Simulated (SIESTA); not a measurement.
# DyTe in SIESTA: convergence with Tolerance

Crystal: DyTe.

```
CELL_PARAMETERS angstrom
0.00000 3.04600 3.04600
3.04600 0.00000 3.04600
3.04600 3.04600 0.00000
ATOMIC_POSITIONS crystal
Dy 0.98477 0.01086 0.01269
Te 0.50657 0.50018 0.47946
```

The cell isn't the ideal one: atoms moved at random, drawn with an rms of 0.05 Å.

- Program: SIESTA 5.4.2
- Task: single point
- Functional: LDA
- Potentials or basis: PseudoDojo 0.4 standard with PseudoDojo 3+ lanthanides (4f in the core) (PBE and LDA files)
- Basis: DZP (energy shift 0.002 Ry)
- Grid cutoff: 800 Ry
- Energy shift: 0.002 Ry
- k mesh: 6 × 6 × 6
- Occupations: fermi-dirac, width 0.05 eV
- Spin: collinear spin, ferromagnetic start
- Starting moments: [5.0, 0.0] μB

These are the settings of the first run; the series varies Tolerance, with any setting tied to it.

Hardware: 1 thread of Arm Neoverse V2 (shared host).

Task: The values tried are 0.1, 0.01, 0.001, 0.0001, 1e-05, 1e-06, loosest first. From which on does the largest site moment stay within 0.02 μB of the tightest run that finished?

Result: From 0.01 on.

| Tolerance | energy less the tightest run, at zero smearing (meV/atom) | pressure (GPa) | largest force (eV/Å) | largest site moment (μB) | SCF cycles | CPU time (s) | peak memory (GiB) |
| --- | --- | --- | --- | --- | --- | --- | --- |
| 0.1 | 6.76 | -1.72 | 0.880 | 0.12 | 3 | 43 | 0.34 |
| 0.01 | 0.02 | -1.82 | 0.869 | 0.01 | 7 | 67 | 0.35 |
| 0.001 | 0.00 | -1.81 | 0.868 | 0.00 | 9 | 76 | 0.36 |
| 0.0001 | 0.00 | -1.82 | 0.868 | 0.00 | 11 | 85 | 0.36 |
| 1e-05 | 0.00 | -1.82 | 0.868 | 0.00 | 13 | 97 | 0.36 |
| 1e-06 | 0.00 | -1.82 | 0.868 | 0.00 | 15 | 110 | 0.36 |

Against the tightest run, the energy stays within 1 meV/atom from 0.01 on; the pressure stays within 0.1 GPa from 0.01 on; the largest force stays within 0.005 eV/Å from 0.01 on. The tightest run that finished is the yardstick and may itself not be fully converged.

Caveat, for the tightest run too: the magnetic or orbital state may not be the lowest; semicore shells carry a single zeta, which can move pressures by several GPa and volumes by a few percent; the potentials were made for another functional, which shifts forces and pressure; the basis of atomic orbitals isn't converged, which shifts pressures, moduli and gaps. The state reached can hang on the start; a lower one may exist.
